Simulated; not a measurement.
Geometry optimisation: input, command and trajectory.

```yaml
crystal:
  lattice:
    - [3.2882818693, 3.2882818693, 0.0]
    - [-3.0556204163, 3.0556204163, 0.0]
    - [0.0, 0.0, 6.1112408326]
  atoms:
    - { symbol: "Y", position: [0.5, 0.5, 0.0] }
    - { symbol: "Y", position: [0.0, 0.0, 0.5] }
    - { symbol: Sb, position: [0.0, 0.0, 0.0] }
    - { symbol: Sb, position: [0.5, 0.5, 0.5] }
basis:
  ecutwfc: 420
kpoints:
  mp_grid: { grid: [10, 10, 8] }
hamiltonian:
  xc: pbe
scf:
  occupations: { method: gaussian, width: 0.1 }
output:
  forces: true
  stress: true
  eigenvalues: true
relax:
  adjacent_minimum: "off"
  f_tol: 0.008
  max_steps: 40
  cell: { stress_tol: 0.015, fix: [a, angles] }
```

```bash
dft run input.yaml --threads 1 --pin off --max-ram 1331MiB --backend cpu --events-out ev --progress --plain --runs-dir out
```

All numbers below come from DFT PBE, scalar-relativistic, plane waves, PAW.

Of 5 frames 4 are shown, positions in Å and forces in eV/Å; the SCF threshold varies from step to step. Steps run on the plane waves of an earlier cell, with a Pulay correction in the pressure. The basis is chosen afresh for the last frame, the zero of the energies, and at times for earlier ones too; energy and pressure step there, also at an unchanged geometry.

```xyz
4
Lattice="3.2883 3.2883 0.0000 -3.0556 3.0556 0.0000 0.0000 0.0000 6.1112" Properties=species:S:1:pos:R:3:forces:R:3 pbc="T T T" step=1 free_energy_over_end_meV_per_atom=3.17 pressure_GPa=-1.46
Y     0.1163    3.1720    0.0000    0.0000    0.0000    0.0000
Y     0.0000    0.0000    3.0556    0.0000    0.0000    0.0000
Sb    0.0000    0.0000    0.0000    0.0000    0.0000    0.0000
Sb    0.1163    3.1720    3.0556    0.0000    0.0000    0.0000
4
Lattice="3.2883 3.2883 0.0000 -2.9966 2.9966 0.0000 0.0000 0.0000 6.1975" Properties=species:S:1:pos:R:3:forces:R:3 pbc="T T T" step=2 free_energy_over_end_meV_per_atom=0.24 pressure_GPa=-1.39
Y     0.1458    3.1424    0.0000    0.0000    0.0000    0.0000
Y     0.0000    0.0000    3.0988    0.0000    0.0000    0.0000
Sb    0.0000    0.0000    0.0000    0.0000    0.0000    0.0000
Sb    0.1458    3.1424    3.0988    0.0000    0.0000    0.0000
4
Lattice="3.2883 3.2883 0.0000 -3.0096 3.0096 0.0000 0.0000 0.0000 6.1788" Properties=species:S:1:pos:R:3:forces:R:3 pbc="T T T" step=3 free_energy_over_end_meV_per_atom=-0.01 pressure_GPa=-1.42
Y     0.1394    3.1489    0.0000    0.0000    0.0000    0.0000
Y     0.0000    0.0000    3.0894    0.0000    0.0000    0.0000
Sb    0.0000    0.0000    0.0000    0.0000    0.0000    0.0000
Sb    0.1394    3.1489    3.0894    0.0000    0.0000    0.0000
4
Lattice="3.2883 3.2883 0.0000 -3.0093 3.0093 0.0000 0.0000 0.0000 6.1770" Properties=species:S:1:pos:R:3:forces:R:3 pbc="T T T" step=5 free_energy_over_end_meV_per_atom=0.00 pressure_GPa=-1.40
Y     0.1395    3.1488    0.0000    0.0000    0.0000    0.0000
Y     0.0000    0.0000    3.0885    0.0000    0.0000    0.0000
Sb    0.0000    0.0000    0.0000    0.0000    0.0000    0.0000
Sb    0.1395    3.1488    3.0885    0.0000    0.0000    0.0000
```

Time and hardware: the PBE cell relaxation behind this (4 atoms in its input) took 83 s (wall time) on one thread (processor not recorded). The program was a development build.
